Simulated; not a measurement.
**Cu3Pd: enthalpy against pressure**

Cu3Pd, Pm-3m, a = 3.654 Å. The structure is a COD entry; whether it is the stable form wasn't checked. The program: PBEsol, PAW, 420 eV, Γ-centred 12×12×12 mesh on 4 atoms, Gaussian smearing 0.10 eV; no spin polarisation. Cell and atoms are relaxed at each pressure, and no other structure is tried, so the rows at high pressure may lie past a change of phase. y is the enthalpy over the state at zero pressure; there V0 = 12.196 Å³/atom. The pressures are the targets, met within 0.07 GPa.

| P (GPa) | y (eV/atom) |
| --- | --- |
| -1.0 | -0.0763 |
| 0.0 | 0.0000 |
| 1.0 | 0.0759 |
| 4.0 | 0.3012 |
| 12.0 | 0.8861 |
| 25.0 | ? |
| 50.0 | 3.4435 |
| 90.0 | 5.8816 |

Q: Fit y = c1 P + c2 P² + c3 P³ to the other rows, say what c1 and c2 mean, and predict the missing value.

A: Least squares on the rows shown. y = 0.075789 P − 0.00016643 P² + 5.6054×10⁻⁷ P³. Since dH/dP = V, c1 is V0: 0.075789 eV/GPa × 160.2 = 12.141 Å³ against 12.196; c2 = −V0/(2B0) gives B0 = 228 GPa, where a Birch–Murnaghan fit to the volumes of the same runs (not shown) gives 178 GPa: a cubic over this range folds the higher terms into c2. At P = 25.0 the fit asked for gives 1.7995 eV/atom. The run gave 1.7965 eV/atom, so the fit is 0.0030 eV/atom too high, 0.05 % of the span of the series, against an rms of 0.0004 eV/atom on the fitted rows. With a term in P⁴ added, a fit to the same known rows predicts 1.7956 eV/atom, so most of the miss is curvature that the known rows already hold.

Cost: 8 of the runs behind this (inputs of 4 atoms) took 22 to 43 s of wall time each (median 37 s), on one thread of Arm Neoverse V1 or Arm Neoverse V2. Of these: PBEsol cell relaxation, 41 s. Launch command of the longest: `dft run input.yaml --threads 1 --pin off --max-ram 2560MiB --backend cpu --events-out ev --progress --plain --runs-dir out`. The hosts were shared with other jobs. The program was a development build.
